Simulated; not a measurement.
Relaxed sheet of HfS$_{2}$, cell area A = 11.336 Å²:

```xyz
3
Lattice="3.6179 0.0000 0.0000 -1.8089 3.1332 0.0000 0.0000 0.0000 31.8256" Properties=species:S:1:pos:R:3 pbc="T T F"
S     1.8089    1.0444   14.4573
Hf    0.0000    0.0000   15.9128
S     0.0000    2.0888   17.3684
```

These are results of DFT PBE+D3(BJ), scalar-relativistic, plane waves, PAW, not measurements. Cutoff 420 eV; k points 12×12×1 on the computed 3-atom cell (Γ-centred); Gaussian smearing, width 0.02 eV; no spin polarisation. No periodic images along c.

Under strain along y with x held, atoms relaxed, stress positive in compression; ΔE is the free energy at this smearing, of which the stress is the derivative:

| strain (%) | σxx (N/m) | σyy (N/m) | ΔE (meV/cell) | thickness (Å) |
| --- | --- | --- | --- | --- |
| -2 | 0.328 | 1.716 | 11.95 | 2.943 |
| +2 | -0.246 | -1.569 | 11.42 | 2.877 |

Problem. Which in-plane elastic constants follow from the stresses?

Solution. Central differences over Δε = 0.04 give C22 = 82.1 N/m from the stress along the strain and C12 = 14.4 N/m from the stress across it. The sheet is hexagonal, so C22 = C11: Poisson's ratio is C12/C11 = 0.17, Young's modulus (C11² − C12²)/C11 = 80 N/m and the shear modulus (C11 − C12)/2 = 33.9 N/m.

Problem. Do the energies agree?

Solution. The second difference [ΔE(−ε) + ΔE(+ε)]/(A·ε²) = (11.95 + 11.42) meV/(11.336 Å² × 0.0004) × 16.02 N/m per eV/Å² = 82.6 N/m should equal C22 = 82.1 N/m; they differ by 0.5 %, so the two routes agree. The stress in compression and in tension differ in size because of the third-order constants.

Problem. The unstrained thickness between the outer atoms is 2.911 Å. How does it respond?

Solution. d ln t/dε = (2.877 − 2.943)/(2.911 × 0.04) = -0.57: the sheet thins as it is stretched, as its bonds turn towards the plane.

Problem. The gap on the k mesh is 1.011 eV at −2 %, 1.210 eV unstrained and 1.266 eV at +2 %. What is its slope?

Solution. On the stretched side 28 meV a percent, on the compressed side 100 meV a percent. The slopes differ in sign or size, which suggests that different band extrema set the gap on the two sides.

The sheet resists in-plane strain mainly through its polar-covalent Hf–S bonds. Formally Hf(IV) is d⁰, so there are no filled metal d states to add metal–metal bonding, as there are in the stiffer group 6 disulfides. Part of the strain is taken up by changes in bond angle, and since the outer sulfur layers are free to move, the thickness responds more strongly (-0.57) than the in-plane Poisson's ratio of 0.17 might suggest.

The gap widens from compression to tension, but unevenly. Hexagonal symmetry makes the linear elasticity isotropic, yet uniaxial strain still lifts degeneracies at the band edges. In octahedral HfS₂ these are the in-plane S 3p states at the zone centre and the equivalent Hf 5d valleys at the zone boundary. Either splitting narrows the gap for both signs of strain, probably adding to the closure in compression and offsetting part of the opening in tension. The data do not show which edge dominates; equibiaxial strain, which preserves these degeneracies, would isolate the symmetric part of the response.

Wall-clock times with 3 atoms in the input, where recorded: PBE+D3(BJ) cell relaxation (2 runs), 49 s to 2.6 min each; PBE+D3(BJ) relaxation (3 runs), 3.5 to 4.8 min each. They ran on one thread of Arm Neoverse V2 or Intel Xeon at 2.5 GHz (Skylake/Cascade Lake). Launch command: `dft run input.yaml --threads 1 --pin off --max-ram 2560MiB --backend cpu --events-out ev --progress --plain --runs-dir out`. This isn't a like-for-like benchmark. The hosts were shared with other jobs. The program was a development build.
